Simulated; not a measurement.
**Two states of FeCO₃**

```
Fe C O
1.0
     2.31948    1.33915    5.02804
    -2.31948    1.33915    5.02804
     0.00000   -2.67831    5.02804
Fe C O
2 2 6
Direct
  0.00000 0.00000 0.00000
  0.50000 0.50000 0.50000
  0.25000 0.25000 0.25000
  0.75000 0.75000 0.75000
  0.52500 0.97500 0.25000
  0.25000 0.52500 0.97500
  0.97500 0.25000 0.52500
  0.47500 0.02500 0.75000
  0.75000 0.47500 0.02500
  0.02500 0.75000 0.47500
```

Method: PBE, with U_eff = 6.1 eV on Fe d (all-electron-ortho-atomic projectors); PAW, plane waves to 420 eV, 5×5×5 Γ-centred mesh, fermi-dirac occupations (width 0.1 eV), atoms fixed.

State A: Fe1 up, Fe2 down (collinear spin). State B: Fe1 up, Fe2 up (collinear spin).

Task: Which state is lower, and how do they differ?

Result: State A is lower by 1.4 meV an atom at zero smearing.

```json
{"state": "A", "free energy (meV/atom)": "0.0", "largest moment in a small sphere (μB)": "3.48", "net moment (μB/cell)": "0.00", "gap on mesh (eV)": "4.30", "pressure (GPa)": "15.3", "largest force (eV/Å)": "0.71"}
{"state": "B", "free energy (meV/atom)": "1.4", "largest moment in a small sphere (μB)": "3.49", "net moment (μB/cell)": "8.00", "gap on mesh (eV)": "3.89", "pressure (GPa)": "15.4", "largest force (eV/Å)": "0.71"}
```

Origin: a database entry at a rescaled volume. Caveats: atoms or cell far from equilibrium; gaps of Fe, Co and Ni magnets come out low on these datasets; the state breaks the symmetry of the cell; an odd or shifted mesh can miss the band edges, so this level's true gap may be smaller.

Of two timed runs behind this (inputs of 10 atoms), the shorter took 2.1 min of wall time and the longer 2.3 min, on 2 threads (processor not recorded). The program was a development build.
